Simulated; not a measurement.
Theory: DFT PBE, scalar-relativistic, plane waves, PAW. All cells share a 420 eV cutoff and Γ-centred k meshes spaced at most about 0.3 Å⁻¹ (about 0.25 or finer for metals, 2π included). Spin is collinear.

Temperature and zero-point effects are left out.

Question: Which of these relaxed structures of AlCo is the lowest in energy?
A.
(parallel moments up to 0.7 μB)
```cif
data_structure
_symmetry_space_group_name_H-M 'P-6m2'
_symmetry_Int_Tables_number 187
_cell_length_a 2.7356
_cell_length_b 2.7356
_cell_length_c 3.7962
_cell_angle_alpha 90.000
_cell_angle_beta 90.000
_cell_angle_gamma 120.000
_cell_volume 24.60
loop_
_atom_site_label
_atom_site_type_symbol
_atom_site_symmetry_multiplicity
_atom_site_Wyckoff_symbol
_atom_site_fract_x
_atom_site_fract_y
_atom_site_fract_z
_atom_site_occupancy
Al1 Al 1 e 0.66667 0.33333 0.00000 1
Co1 Co 1 b 0.00000 0.00000 0.50000 1
```

B.
(parallel moments up to 1.0 μB)
```cif
data_structure
_symmetry_space_group_name_H-M 'Pmm2'
_symmetry_Int_Tables_number 25
_cell_length_a 4.0387
_cell_length_b 4.9008
_cell_length_c 4.5085
_cell_angle_alpha 90.000
_cell_angle_beta 90.000
_cell_angle_gamma 90.000
_cell_volume 89.24
loop_
_atom_site_label
_atom_site_type_symbol
_atom_site_symmetry_multiplicity
_atom_site_Wyckoff_symbol
_atom_site_fract_x
_atom_site_fract_y
_atom_site_fract_z
_atom_site_occupancy
Al1 Al 2 h 0.50000 0.24764 0.54282 1
Al2 Al 1 b 0.00000 0.50000 0.21350 1
Co1 Co 1 a 0.00000 0.00000 0.34867 1
Co2 Co 1 a 0.00000 0.00000 0.85046 1
Co3 Co 1 d 0.50000 0.50000 0.00173 1
```

C.
(parallel moments up to 0.8 μB)
```cif
data_structure
_symmetry_space_group_name_H-M 'I4mm'
_symmetry_Int_Tables_number 107
_cell_length_a 3.6959
_cell_length_b 3.6959
_cell_length_c 11.7352
_cell_angle_alpha 90.000
_cell_angle_beta 90.000
_cell_angle_gamma 90.000
_cell_volume 160.30
loop_
_atom_site_label
_atom_site_type_symbol
_atom_site_symmetry_multiplicity
_atom_site_Wyckoff_symbol
_atom_site_fract_x
_atom_site_fract_y
_atom_site_fract_z
_atom_site_occupancy
Al1 Al 4 b 0.50000 0.00000 0.41114 1
Al2 Al 2 a 0.50000 0.50000 0.09407 1
Co1 Co 2 a 0.00000 0.00000 0.04786 1
Co2 Co 2 a 0.50000 0.50000 0.28769 1
Co3 Co 2 a 0.00000 0.00000 0.24809 1
```

Answer: A. The next of these, C, lies 0.31 eV/atom higher. Forms: A P-6m2; C I4mm; B Pmm2. Counting all near atoms (those within 1.25 times the shortest distance at each site; a plus sign parts nearer from farther groups; a slash parts the counts of unlike sites): A has Al 6+6, Co 6+6; C has Al 1+8/12, Co 1+8/5+4/9; B has Al 2+2/10, Co 2+4/4+2/2+6. All come from invented guesses. The lowest form computed isn't among them: it has the caesium chloride type, space group Pm-3m (No. 221), 11.6 Å³/atom, is reached from a Materials Project cell and lies 265 meV/atom below the best shown.

The magnetic state reached may not be the lowest. Cells relaxed within their symmetry can be saddle points. Some candidate types were left out of the draw beforehand, so a known form may be missing.
